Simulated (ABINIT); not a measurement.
# AgPd (R-3m) in ABINIT: equation of state

Aim: energy against volume of AgPd in PBE, for its equilibrium volume and stiffness.

Everything below comes from runs of ABINIT 10.8.3 (patched build). Logs are shortened: lines on timing, memory, paths and dates and some standing lists are left out, and cuts for length are marked. The log counts tension as positive stress, the text compression.

### Step 1. The structure

It takes space group R-3m (No. 166, trigonal). The conventional cell has a = 2.824 Å, b = 2.824 Å, c = 13.903 Å, α = 90.00°, β = 90.00°, γ = 120.00°. Around Ag (site symmetry -3m) lie 6 Ag at 2.82 Å and 6 Pd at 2.83 Å. Pd (site symmetry -3m) is surrounded by 6 Pd at 2.82 Å and 6 Ag at 2.83 Å.

The cell comes from a database or a generator and needn't be the stable form of this composition.

### Step 2. Equation of state, PBE

run.abi reads:

```
# Datasets: one volume each
ndtset 7
getwfk -1
scalecart1 3*0.9795861087
scalecart2 3*0.9864848297
scalecart3 3*0.9932883884
scalecart4 3*1.0000000000
scalecart5 3*1.0066227096
scalecart6 3*1.0131594038
scalecart7 3*1.0196128224

# Pseudopotentials
pp_dirpath "./"
pseudos "Ag.GGA_PBE-JTH.xml, Pd.GGA_PBE-JTH.xml"

# Structure
acell 9.2837994906 9.2837994906 9.2837994906
rprim
     0.2874022892     0.1659317890     0.9433273904
    -0.2874022892     0.1659317890     0.9433273904
     0.0000000000    -0.3318635781     0.9433273904
ntypat 2
znucl 47 46
natom 2
typat 1 2
xred
     0.0000000000     0.0000000000     0.0000000000
     0.5000000000     0.5000000000     0.5000000000

# Plane-wave basis
ecut 22.0
pawecutdg 44.0
pawxcdev 0

# k points
kptopt 1
ngkpt 11 11 11
nshiftk 1
shiftk 0.0 0.0 0.0

# Exchange and correlation
ixc 11

# Bands and occupations
nband 19
occopt 3
tsmear 0.05 eV

# SCF cycle
nstep 100
tolvrs 1.0e-9

# Output
iomode 3
prtwf 1
prtden 0
prteig 0
prtebands 0
enunit 2
```

Potentials or basis: JTH PAW PBE v2.0.

Launch:

```console
$ abinit run.abi > log 2>&1
```

run.abo:

```text
.Version 10.8.3 of ABINIT
 DATASET    1 : space group R-3 m (#166); Bravais hR (rhombohedral)
================================================================================
 Values of the parameters that define the memory need for DATASET  1.
     intxc =       0    ionmov =       0      iscf =      17    lmnmax =      18
     lnmax =       6     mgfft =      40  mpssoang =       3    mqgrid =    3001
     natom =       2  nloc_mem =       2    nspden =       1   nspinor =       1
    nsppol =       1      nsym =      12    n1xccc =       1    ntypat =       2
    occopt =       3   xclevel =       2
       mpw =        1029          nfft =       64000          nkpt =         146
 PAW method is used; the additional fine FFT grid is defined by:
   mgfftf=        60    nfftf =    216000
================================================================================
================================================================================
[... 71 lines left out ...]
 DATASET    7 : space group R-3 m (#166); Bravais hR (rhombohedral)
================================================================================
 Values of the parameters that define the memory need for DATASET  7.
     intxc =       0    ionmov =       0      iscf =      17    lmnmax =      18
     lnmax =       6     mgfft =      40  mpssoang =       3    mqgrid =    3001
     natom =       2  nloc_mem =       2    nspden =       1   nspinor =       1
    nsppol =       1      nsym =      12    n1xccc =       1    ntypat =       2
    occopt =       3   xclevel =       2
       mpw =        1146          nfft =       64000          nkpt =         146
 PAW method is used; the additional fine FFT grid is defined by:
   mgfftf=        60    nfftf =    216000
================================================================================
================================================================================

--------------------------------------------------------------------------------
------------- Echo of variables that govern the present computation ------------
--------------------------------------------------------------------------------
 -outvars: echo values of preprocessed input variables --------
            acell      9.2837994906E+00  9.2837994906E+00  9.2837994906E+00 Bohr
              amu      1.07868200E+02  1.06420000E+02
             ecut      2.20000000E+01 Hartree
           enunit           2
           getwfk          -1
                       outvar_i_n : Printing only first  50 k-points.
              ixc          11
           jdtset        1    2    3    4    5    6    7
                       outvar_i_n : Printing only first  50 k-points.
         kptrlatt       11    0    0      0   11    0      0    0   11
          kptrlen1     5.75017780E+01
          kptrlen2     5.79067335E+01
          kptrlen3     5.83061029E+01
          kptrlen4     5.87000750E+01
          kptrlen5     5.90888285E+01
          kptrlen6     5.94725330E+01
          kptrlen7     5.98513491E+01
            natom           2
            nband          19
           ndtset           7
            ngfft          40      40      40
          ngfftdg          60      60      60
             nkpt         146
            nstep         100
             nsym          12
           ntypat           2
                       prtocc : prtvol=0, do not print more k-points.
           occopt           3
        pawecutdg      4.40000000E+01 Hartree
         pawxcdev           0
           prtden           0
        prtebands           0
           prteig           0
            rprim1     2.8153529011E-01  1.6254447550E-01  9.2407040759E-01
                      -2.8153529011E-01  1.6254447550E-01  9.2407040759E-01
                       0.0000000000E+00 -3.2508895109E-01  9.2407040759E-01
            rprim2     2.8351799832E-01  1.6368919261E-01  9.3057816007E-01
                      -2.8351799832E-01  1.6368919261E-01  9.3057816007E-01
                       0.0000000000E+00 -3.2737838533E-01  9.3057816007E-01
            rprim3     2.8547335666E-01  1.6481811928E-01  9.3699614334E-01
                      -2.8547335666E-01  1.6481811928E-01  9.3699614334E-01
                       0.0000000000E+00 -3.2963623866E-01  9.3699614334E-01
            rprim4     2.8740228920E-01  1.6593178900E-01  9.4332739040E-01
                      -2.8740228920E-01  1.6593178900E-01  9.4332739040E-01
                       0.0000000000E+00 -3.3186357810E-01  9.4332739040E-01
            rprim5     2.8930567110E-01  1.6703070705E-01  9.4957477376E-01
                      -2.8930567110E-01  1.6703070705E-01  9.4957477376E-01
                       0.0000000000E+00 -3.3406141420E-01  9.4957477376E-01
            rprim6     2.9118433198E-01  1.6811535241E-01  9.5574101645E-01
                      -2.9118433198E-01  1.6811535241E-01  9.5574101645E-01
                       0.0000000000E+00 -3.3623070493E-01  9.5574101645E-01
            rprim7     2.9303905926E-01  1.6918617971E-01  9.6182870297E-01
                      -2.9303905926E-01  1.6918617971E-01  9.6182870297E-01
                       0.0000000000E+00 -3.3837235952E-01  9.6182870297E-01
          spgroup         166
           tolvrs      1.00000000E-09
           tsmear      1.83746611E-03 Hartree
            typat      1  2
           useylm           1
                       outvars : Printing only first  50 k-points.
           xangst1     0.0000000000E+00  0.0000000000E+00  0.0000000000E+00
                       4.0722385141E-17 -2.4062442700E-10  6.8096251581E+00
           xangst2     0.0000000000E+00  0.0000000000E+00  0.0000000000E+00
                       0.0000000000E+00 -2.4231890813E-10  6.8575818448E+00
           xangst3     0.0000000000E+00  0.0000000000E+00  0.0000000000E+00
                       0.0000000000E+00 -2.4399012406E-10  6.9048770076E+00
           xangst4     0.0000000000E+00  0.0000000000E+00  0.0000000000E+00
                       3.9256197633E-17 -2.4563854481E-10  6.9515329971E+00
           xangst5     0.0000000000E+00  0.0000000000E+00  0.0000000000E+00
                       0.0000000000E+00 -2.4726546289E-10  6.9975709814E+00
           xangst6     0.0000000000E+00  0.0000000000E+00  0.0000000000E+00
                       0.0000000000E+00 -2.4887113911E-10  7.0430110268E+00
           xangst7     0.0000000000E+00  0.0000000000E+00  0.0000000000E+00
                       4.2330647624E-17 -2.5045620105E-10  7.0878721792E+00
            xcart1     0.0000000000E+00  0.0000000000E+00  0.0000000000E+00
                       7.6954155109E-17 -4.5471426624E-10  1.2868326569E+01
            xcart2     0.0000000000E+00  0.0000000000E+00  0.0000000000E+00
                       0.0000000000E+00 -4.5791637149E-10  1.2958951573E+01
            xcart3     0.0000000000E+00  0.0000000000E+00  0.0000000000E+00
                       0.0000000000E+00 -4.6107451190E-10  1.3048326477E+01
            xcart4     0.0000000000E+00  0.0000000000E+00  0.0000000000E+00
                       7.4183462270E-17 -4.6418957567E-10  1.3136493520E+01
            xcart5     0.0000000000E+00  0.0000000000E+00  0.0000000000E+00
                       0.0000000000E+00 -4.6726400527E-10  1.3223492701E+01
            xcart6     0.0000000000E+00  0.0000000000E+00  0.0000000000E+00
                       0.0000000000E+00 -4.7029829356E-10  1.3309361942E+01
            xcart7     0.0000000000E+00  0.0000000000E+00  0.0000000000E+00
                       7.9993330742E-17 -4.7329362651E-10  1.3394137234E+01
             xred      0.0000000000E+00  0.0000000000E+00  0.0000000000E+00
                       5.0000000000E-01  5.0000000000E-01  5.0000000000E-01
            znucl       47.00000   46.00000

================================================================================

 chkinp: Checking input parameters for consistency, jdtset=   1.

 chkinp: Checking input parameters for consistency, jdtset=   2.
[... 40 lines left out ...]
 getcut: wavevector=  0.0000  0.0000  0.0000  ngfft=  60  60  60
         ecut(hartree)=     44.000   => boxcut(ratio)=   2.20950

 getcut : COMMENT -
  Note that boxcut > 2.2 ; recall that boxcut=Gcut(box)/Gcut(sphere) = 2
  is sufficient for exact treatment of convolution.
  Such a large boxcut is a waste : you could raise ecut
  e.g. ecut=   53.700676 Hartrees makes boxcut=2

--- Pseudopotential description ------------------------------------------------
- pspini: atom type   1  psp file is ./Ag.GGA_PBE-JTH.xml
 Pseudopotential format is: paw10
 basis_size (lnmax)=  6 (lmn_size= 18), orbitals=   0   0   1   1   2   2
 Spheres core radius: rc_sph= 2.51516130
 Shapefunction is BESSEL type: shapef(r,l)=aa(1,l)*jl(q(1,l)*r)+aa(2,l)*jl(q(2,l)*r)
 Radius for shape functions =  2.20290272
 Compensation charge density is not taken into account in XC energy/potential

- pspini: atom type   2  psp file is ./Pd.GGA_PBE-JTH.xml
 Pseudopotential format is: paw10
 basis_size (lnmax)=  6 (lmn_size= 18), orbitals=   0   0   1   1   2   2
 Spheres core radius: rc_sph= 2.51164926
 Shapefunction is SIN type: shapef(r)=[sin(pi*r/rshp)/(pi*r/rshp)]**2
 Radius for shape functions =  2.51164926
 Compensation charge density is not taken into account in XC energy/potential

   2.49327869E+03                                ecore*ucvol(ha*bohr**3)
--------------------------------------------------------------------------------

================================================================================

--- !BeginCycle
iteration_state: {dtset: 1, }
solver: {iscf: 17, nstep: 100, nline: 4, wfoptalg: 10, }
tolerances: {tolvrs: 1.00E-09, }
...
[... 1383 lines left out ...]
-Cartesian components of stress tensor (GPa)         [Pressure= -3.8607E+00 GPa]
- sigma(1 1)=  3.80967148E+00  sigma(3 2)=  4.95895310E-08
- sigma(2 2)=  3.80967151E+00  sigma(3 1)=  0.00000000E+00
- sigma(3 3)=  3.96283029E+00  sigma(2 1)=  0.00000000E+00

== END DATASET(S) ==============================================================
================================================================================

 -outvars: echo values of variables after computation  --------
            acell      9.2837994906E+00  9.2837994906E+00  9.2837994906E+00 Bohr
           etotal1    -1.6704105218E+02
           etotal2    -1.6704283903E+02
           etotal3    -1.6704406917E+02
           etotal4    -1.6704480883E+02
           etotal5    -1.6704511945E+02
           etotal6    -1.6704505214E+02
           etotal7    -1.6704465357E+02
            fcart1    -0.0000000000E+00 -0.0000000000E+00 -0.0000000000E+00
                      -0.0000000000E+00 -0.0000000000E+00 -0.0000000000E+00
            fcart2    -0.0000000000E+00 -0.0000000000E+00 -0.0000000000E+00
                      -0.0000000000E+00 -0.0000000000E+00 -0.0000000000E+00
            fcart3    -0.0000000000E+00 -0.0000000000E+00 -0.0000000000E+00
                      -0.0000000000E+00 -0.0000000000E+00 -0.0000000000E+00
            fcart4    -0.0000000000E+00 -0.0000000000E+00 -0.0000000000E+00
                      -0.0000000000E+00 -0.0000000000E+00 -0.0000000000E+00
            fcart5    -0.0000000000E+00 -0.0000000000E+00 -0.0000000000E+00
                      -0.0000000000E+00 -0.0000000000E+00 -0.0000000000E+00
[... 38 lines left out ...]
                       1.6855139007E-12  0.0000000000E+00  0.0000000000E+00
           xangst1     0.0000000000E+00  0.0000000000E+00  0.0000000000E+00
                       4.0722385141E-17 -2.4062442700E-10  6.8096251581E+00
           xangst2     0.0000000000E+00  0.0000000000E+00  0.0000000000E+00
                       0.0000000000E+00 -2.4231890813E-10  6.8575818448E+00
           xangst3     0.0000000000E+00  0.0000000000E+00  0.0000000000E+00
                       0.0000000000E+00 -2.4399012406E-10  6.9048770076E+00
           xangst4     0.0000000000E+00  0.0000000000E+00  0.0000000000E+00
                       3.9256197633E-17 -2.4563854481E-10  6.9515329971E+00
           xangst5     0.0000000000E+00  0.0000000000E+00  0.0000000000E+00
                       0.0000000000E+00 -2.4726546289E-10  6.9975709814E+00
           xangst6     0.0000000000E+00  0.0000000000E+00  0.0000000000E+00
                       0.0000000000E+00 -2.4887113911E-10  7.0430110268E+00
           xangst7     0.0000000000E+00  0.0000000000E+00  0.0000000000E+00
                       4.2330647624E-17 -2.5045620105E-10  7.0878721792E+00
             xred      0.0000000000E+00  0.0000000000E+00  0.0000000000E+00
                       5.0000000000E-01  5.0000000000E-01  5.0000000000E-01
 Calculation completed.
```

Run time: 19 min. Hardware: 1 thread of AMD EPYC 9R45 (Zen 5), shared host; peak memory 0.34 GiB.

Results:

* Equilibrium volume: 16.42 Å³/atom
* Bulk modulus at fixed shape and positions: 127 GPa
* Pressure derivative of the bulk modulus: 5.7

Energy against volume, from the lowest point:
```tsv
volume (Å³/atom)	energy (meV/atom)
15.042	55.34
15.362	31.03
15.682	14.29
16.002	4.23
16.322	0.00
16.642	0.92
16.963	6.34
```

Caveat: pressures at fixed basis lie under the slope of the energies; the cell was scaled at fixed shape and fractional positions, which overstates the stiffness of a crystal with free parameters, most of all of layers and chains.
